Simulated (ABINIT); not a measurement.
CuTe:

```
CELL_PARAMETERS angstrom
3.15500 0.00000 0.00000
0.00000 4.09200 0.00000
0.00000 0.00000 6.95600
ATOMIC_POSITIONS crystal
Te 0.50000 0.50000 0.77870
Te 0.00000 0.00000 0.22130
Cu 0.50000 0.00000 0.54730
Cu 0.00000 0.50000 0.45270
```

Base run:

| Quantity | Value |
| --- | --- |
| Program | ABINIT 10.8.3 (patched build) |
| Functional | LDA |
| Potentials or basis | PseudoDojo NC SR LDA v0.4.1 standard |
| Cutoff | 1252 eV |
| k mesh | 6 × 5 × 3 |
| Occupations | fermi-dirac, width 0.05 eV |
| Spin | no spin polarisation |

Its results: band gap on the k mesh none (metal or under the smearing width); pressure -5.0 GPa; largest force 0.626 eV/Å.

The run is repeated on the same cell with these changes: functional from LDA to PBE; potentials or basis from PseudoDojo NC SR LDA v0.4.1 standard to PseudoDojo NC SR PBE v0.4.1 standard. What comes out?

Band gap on the k mesh none (metal or under the smearing width); pressure 1.3 GPa; largest force 0.086 eV/Å.

Caveats: this functional lacks dispersion, which binds the layers, so the pressure and a relaxed spacing across them are unreliable (some runs).

Wall times with 4 atoms in the input: LDA single point, 11 min; PBE single point, 12 min. They ran on one thread of Arm Neoverse V1. Launch command: `abinit run.abi > log 2>&1`. This isn't a like-for-like benchmark. The hosts were shared with other jobs.
